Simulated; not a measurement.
# TlBr: a single-point run

Aim: a sound single-point run of TlBr. The structure is shown as the input types it.

Computed with an electronic-structure code (DFT, r2SCAN, all-electron LAPW, scalar-relativistic, unless a step's input says otherwise).

## Step 1: Starting point

Symmetry: Pm-3m, No. 221, cubic system. Conventional cell: a = 3.261 Å, b = 3.261 Å, c = 3.261 Å, α = 90.00°, β = 90.00°, γ = 90.00°. Tl (site symmetry m-3m) is surrounded by 8 Br at 2.82 Å. Br (site symmetry m-3m) has 8 Tl at 2.82 Å as nearest neighbours.

As a file:

```cif
data_structure
_symmetry_space_group_name_H-M 'P 1'
_symmetry_Int_Tables_number 1
_cell_length_a 3.2609
_cell_length_b 3.2609
_cell_length_c 3.2609
_cell_angle_alpha 90.000
_cell_angle_beta 90.000
_cell_angle_gamma 90.000
_cell_volume 34.67
loop_
_atom_site_label
_atom_site_type_symbol
_atom_site_fract_x
_atom_site_fract_y
_atom_site_fract_z
_atom_site_occupancy
Tl1 Tl 0.00000 0.00000 0.00000 1
Br1 Br 0.50000 0.50000 0.50000 1
```

## Step 2: The run

input.yaml reads:

```yaml
crystal:
  lattice:
    - [3.260898657, 0.0, 0.0]
    - [0.0, 3.260898657, 0.0]
    - [0.0, 0.0, 3.260898657]
  atoms:
    - { symbol: Tl, position: [0.0, 0.0, 0.0] }
    - { symbol: Br, position: [0.5, 0.5, 0.5] }
kpoints:
  mp_grid: { grid: [7, 7, 7] }
  band_path:
    path:
      - [0.0, 0.0, 0.0]
      - [0.0, 0.5, 0.0]
      - [0.5, 0.5, 0.0]
      - [0.0, 0.0, 0.0]
      - [0.5, 0.5, 0.5]
      - [0.0, 0.5, 0.0]
      - [0.5, 0.5, 0.5]
      - [0.5, 0.5, 0.0]
    npoints: 6
scf:
  occupations: { method: fermi_dirac, width: 2.0 }
  max_iter: 50
hamiltonian:
  xc: r2scan
  pseudopotentials: { kind: all_electron, lapw: { basis_error: 0.001 } }
output:
  forces: true
  stress: true
  eigenvalues: true
  populations: true
```

Command:

```sh
dft run input.yaml --threads 1 --pin off --max-ram 2048MiB --backend cpu --events-out ev --progress --plain --runs-dir out
```

Q: Will this input give a usable result? If not, why, and what should change?

This run ends as converged. It gives a pressure of 70 GPa, which is large; a structure far from rest gives such values too, whatever the setting.

Look at the input: scf.occupations.width is 2.0. Occupations are smeared over electronvolts, wider than many features of the bands. A Fermi-Dirac width of 2 eV is an electron temperature of 23200 K.

To check: set scf.occupations.width to 0.03.

Of two timed runs behind this (inputs of 2 atoms), the shorter needed 9.4 s of wall time and the longer 14 s, on one thread of Intel Xeon Platinum 8559C (Emerald Rapids). The hosts were shared, and the program was a development build.
